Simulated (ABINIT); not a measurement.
CuO (Tenorite): single point with PBE

Crystal: CuO (Tenorite).

```
Cu O
1.0
     2.34185   -1.71130    0.00000
     2.34185    1.71130    0.00000
    -0.85003    0.00000    5.05787
Cu O
2 2
Direct
  0.50000 0.00000 0.50000
  0.00000 0.50000 0.00000
  0.41840 0.58160 0.75000
  0.58160 0.41840 0.25000
```

```json
{
 "Program": "ABINIT 10.8.3 (patched build)",
 "Task": "single point",
 "Functional": "PBE",
 "Potentials or basis": "PseudoDojo NC SR PBE v0.4.1 standard",
 "Cutoff": "1252 eV",
 "k mesh": "8 × 8 × 4",
 "Occupations": "fermi-dirac, width 0.05 eV",
 "Spin": "no spin polarisation"
}
```

```yaml
Pressure: 5.5 GPa
Largest_force: 0.288 eV/Å
Band_gap_on_the_k_mesh: none (metal or under the smearing width)
Valence_electrons_inside_the_program's_atomic_spheres: Cu 17.30; O 6.20
```

Forces in eV/Å, atoms in the order of the input:
```
Cu   0.000  0.000  0.000
Cu   0.000  0.000  0.000
O    0.000 -0.288  0.000
O    0.000  0.288  0.000
```

Stress tensor (GPa, compression positive):
```
 5.18  0.00 -1.00
 0.00  6.88  0.00
-1.00  0.00  4.54
```

Levels at points of the mesh, in eV from the Fermi level:
```tsv
k point	band 23	band 24	band 25	band 26	band 27	band 28
(0.00, 0.00, 0.00)	-2.09	-1.60	0.20	0.92	1.68	5.98
(0.50, 0.00, 0.00)	-1.49	-1.35	-0.02	0.23	4.80	6.25
(0.50, 0.50, 0.00)	-1.65	-1.15	-0.62	1.04	3.28	7.03
(0.00, 0.00, 0.50)	-1.49	-1.49	0.22	0.22	3.88	3.88
(0.50, 0.00, 0.50)	-1.66	-1.54	-0.09	0.73	5.05	6.47
(0.50, 0.50, 0.50)	-1.25	-1.25	-0.43	-0.43	5.16	5.16
```

It took 9.8 min on 1 thread of Intel(R) Xeon(R) Processor @ 2.70GHz, with other jobs on the host, peak memory 0.21 GiB.

Caveat: the run has no spin polarisation; semilocal functionals often make such compounds metallic where correlation or magnetic order opens a gap, which also shifts bond lengths. With open d or f shells a metallic result of PBE can be an artefact of self-interaction; +U or a hybrid may open a gap.
